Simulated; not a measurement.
A sound run on NaNiO2 (C2/m), volume scaled by 0.86, no spin polarisation (DFT, PBE, PAW with the program's default frozen-core files, scalar-relativistic):

```yaml
crystal:
  lattice:
    - [2.5343311626, -1.3598850141, 0.0]
    - [2.5343311626, 1.3598850141, 0.0]
    - [-1.861672372, 0.0, 4.9792689409]
  atoms:
    - { symbol: Na, position: [0.5, 0.5, 0.5] }
    - { symbol: Ni, position: [0.0, 0.0, 0.0] }
    - { symbol: O, position: [0.278, 0.278, 0.795] }
    - { symbol: O, position: [0.722, 0.722, 0.205] }
kpoints:
  mp_grid: { grid: [12, 12, 6] }
scf:
  occupations: { method: fermi_dirac, width: 0.03 }
  lower_state_search: "off"
hamiltonian:
  xc: pbe
  pseudopotentials: { kind: paw }
output:
  forces: true
  stress: true
  eigenvalues: true
```

It converged in 9 iterations. The run has no spin polarisation. Pressure 30.14 GPa.

The input is then changed, output keys apart:

```diff
+  eigensolver: { kind: davidson }
+basis:
+  precision: f64
```

**Question.** How does the run end?

**Answer.** Self-consistency was reached. Free energy -8459.8268 eV against -8459.8268 eV, cell moment 0.00 μB, pressure 30.14 GPa. The change did no harm here: the energy is that of the sound run to 1 meV per atom.
```
Engine: dft
Pseudopotentials: kind: paw
Pseudopotential: Na, paw, valence charge 9, recommended cutoff 420 eV (normal), Na.paw
Pseudopotential: Ni, paw, valence charge 18, recommended cutoff 420 eV (normal), Ni.paw
Pseudopotential: O, paw, valence charge 6, recommended cutoff 420 eV (normal), O.paw
Functional definition: PBE
  parameter kappa = 0.804
  parameter beta = 0.06672455060314922
  exchange = pbe_x(kappa = kappa, mu = beta*pi^2/3)
  correlation = pbe_c(beta = beta)
Crystal: 4 atoms, lattice volume = 34.321 Å³
Basis set: ecut = 420 eV, 655 PW (Γ), exchange–correlation on 40×40×72 points (8 copies of the dense FFT grid, shifted against one another)
Bands: 24, of which v1, the nominal top of the filled ones, is band 20 counted from 1 (19 counted from 0)
Symmetry: 4 space group operations
Space group: C2/m (ITA 12), of the structure as read, at distance tolerance 3.2e-5 Å
k-points: 242 of 864
Non-local potential: Na, projectors of the file, l = 0: 3, l = 1: 2, l = 2: 1
Non-local potential: Ni, projectors of the file, l = 0: 3, l = 1: 2, l = 2: 3, l = 3: 1
Non-local potential: O, projectors of the file, l = 0: 2, l = 1: 2, l = 2: 1
PAW form: soft (Blöchl's): semilocal exchange-correlation on the pseudo side does not see the compensation charge
PAW one-centre angular grid: Na, 110 points (default); XC on 64 Gauss nodes
PAW one-centre angular grid: Ni, 590 points (default); XC on 64 Gauss nodes
[...]
  E_aug_tail   = 0.005220  (compensation charges beyond the density's cutoff)
  E_ewald      = -4075.656492
  E_smearing   = -0.015108  (= −TS)
  E_closure    = -0.000000  (closes the sum)
  Σ components = -8459.826817   (vs F -8459.826817, Δ=0.00e0)
--- Forces (eV/Å), atoms counted from 1 ---
  atom   1  Na     0.00000000     0.00000000     0.00000000
  atom   2  Ni     0.00000000     0.00000000     0.00000000
  atom   3  O     -0.01073432     0.00000000    -0.03370320
  atom   4  O      0.01073432    -0.00000000     0.03370320
  max |Σ_I F_I| component: 0.00e0 eV/Å
--- Stress (GPa, compression-positive) ---
       30.769223      -0.000000       1.949177
       -0.000000      33.652346      -0.000000
        1.949170      -0.000000      26.012709
  P = ⅓ Tr σ = 30.1448 GPa (301.448 kbar)
--- Band table (eV; the first three rows and the last of 242) ---
  k-point 0: bands = ["-91.9064", "-52.5259", "-52.5048", "-51.8125", "-38.6006", "-10.7771", "-10.3788", "-10.3501", "-8.1736", "-6.0663", "4.8730", "6.4047", "6.7129", "9.6722", "9.8442", "9.9080", "10.0309", "10.0927", "10.8804", "13.0565", "13.6376", "16.9896", "20.4313", "23.0742"]
  k-point 1: bands = ["-91.9064", "-52.5259", "-52.5048", "-51.8125", "-38.6006", "-10.8045", "-10.3788", "-10.3502", "-8.0634", "-6.1719", "5.0462", "6.4121", "6.7231", "9.3067", "9.8698", "9.8844", "9.9862", "10.0934", "10.9535", "13.0803", "13.6571", "17.3397", "20.3817", "22.7873"]
  k-point 2: bands = ["-91.9064", "-52.5259", "-52.5048", "-51.8126", "-38.6005", "-10.8561", "-10.3789", "-10.3502", "-7.8049", "-6.4236", "5.4609", "6.4272", "6.7455", "8.6132", "9.8372", "9.8796", "9.9226", "10.0946", "11.0292", "13.1248", "13.6962", "18.2060", "20.0903", "22.2441"]
  k-point 241: bands = ["-91.9034", "-52.5350", "-52.5121", "-51.8352", "-38.5586", "-10.8868", "-10.5106", "-10.4141", "-6.4825", "-6.4456", "4.8738", "5.9215", "6.6135", "7.0314", "8.4860", "8.8373", "10.0716", "10.5956", "11.0044", "12.7453", "13.5825", "21.8119", "21.8197", "23.4533"]
```

Of two timed runs behind this (inputs of 4 atoms), the shorter needed 3.7 s of wall time and the longer 5.9 s, on 2 threads of Intel Xeon Platinum 8488C (Sapphire Rapids). Launch command: `dft run input.yaml --threads 2 --pin off --max-ram 6144MiB --backend cpu --events-out ev --progress --plain --runs-dir out`. The hosts were shared with other jobs. The program was a development build.
